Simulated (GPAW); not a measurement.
MoN2:

```
Mo N
1.0
     5.36471   -1.86900    0.00000
     5.36471    1.86900    0.00000
    -1.58576    0.00000    3.87321
Mo N
2 4
Direct
  0.61685 0.61685 0.30784
  0.38315 0.38315 0.69216
  0.58500 0.58500 0.84491
  0.41501 0.41501 0.15509
  0.83340 0.83340 0.55653
  0.16659 0.16659 0.44347
```

The cell comes from a database or a generator and needn't be the stable form of this composition.

Base run:

| Quantity | Value |
| --- | --- |
| Program | GPAW 26.7.0 |
| Functional | PBE |
| Potentials or basis | GPAW PAW data sets (gpaw-data 1.2.1) |
| Cutoff | 800 eV |
| Basis | pw |
| k mesh | 5 × 5 × 5 |
| Occupations | fermi-dirac, width 0.05 eV |
| Spin | no spin polarisation |

Its results: pressure -5.0 GPa; largest force 0.443 eV/Å.

The run is repeated on the same cell with these changes: cutoff from 800 eV to 600 eV; k mesh from 5 × 5 × 5 to 5 × 5 × 4. What comes out?

Pressure -11.5 GPa; largest force 0.439 eV/Å.

Caveats: some runs use coarse meshes; the cutoff is short for stress and forces, so pressures can be off by a GPa or more (some runs).

Not every run made on this cell is shown here.

Wall time of the runs with 6 atoms in the input: PBE single point, 1.8 min; PBE band structure, 8.9 min. They ran on one thread of Arm Neoverse V2. The times give a sense of scale, and aren't a controlled comparison. The hosts were shared with other jobs, which can slow a run.
